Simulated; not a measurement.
# SnPt under changes of volume

One of the cells (19.814 Å³/atom); the others are scaled copies at fixed shape and fractional positions:

```xyz
4
Lattice="4.1014 0.0000 0.0000 -2.0507 3.5519 0.0000 0.0000 0.0000 5.4405" Properties=species:S:1:pos:R:3 pbc="T T T"
Pt    0.0000    0.0000    2.7203
Pt    0.0000    0.0000    0.0000
Sn    2.0507    1.1840    4.0804
Sn    0.0000    2.3679    1.3601
```

| Property | Result |
| --- | --- |
| Program | unnamed code |
| Functional | PBEsol |
| Potentials or basis | built-in PAW |
| Cutoff | 420 eV (not typed: the program's choice for these potentials) |
| k mesh | 8 × 8 × 5 |
| Occupations | fermi-dirac, width 0.05 eV |
| Spin | no spin polarisation |

| volume (Å³/atom) | energy over the lowest point (meV/atom) | pressure (GPa) |
| --- | --- | --- |
| 18.625 | 51.49 | 13.0 |
| 19.022 | 24.76 | 8.7 |
| 19.418 | 8.01 | 4.9 |
| 19.814 | 0.10 | 1.6 |
| 20.210 | 0.00 | -1.4 |
| 20.607 | 6.78 | -4.0 |
| 21.003 | ? | ? |

What does the run at 21.003 Å³/atom give?

Energy over the lowest point 19.66 meV/atom; pressure -6.3 GPa.

Worked out: A Birch-Murnaghan fit of order 3 (a polynomial in V^(-2/3)) to the other rows has its minimum at 20.02 Å³/atom with B0 = V·E''(V) = 150 GPa and B' = 5.2 at fixed shape and positions, which overstates the stiffness. It gives 19.68 meV/atom at 21.003 Å³/atom, against the run's 19.66, and -dE/dV = -6.4 GPa, against -6.3.

Energies are extrapolated to zero smearing.

Caveats: the PAW data sets come from PBE, with cores solved anew for the run's functional, which leaves a small shift of forces and pressure.

Timing: 7 timed runs behind this (PBEsol single point; inputs of 4 atoms) needed 3.4 to 5.1 s of wall time each (median 3.8 s), on one thread of Intel Xeon at 2.3 GHz. Launch command: `dft run input.yaml --threads 1 --pin off --max-ram 3584MiB --backend cpu --events-out ev --progress --plain --runs-dir out`. The hosts were shared with other jobs. The program was a development build.
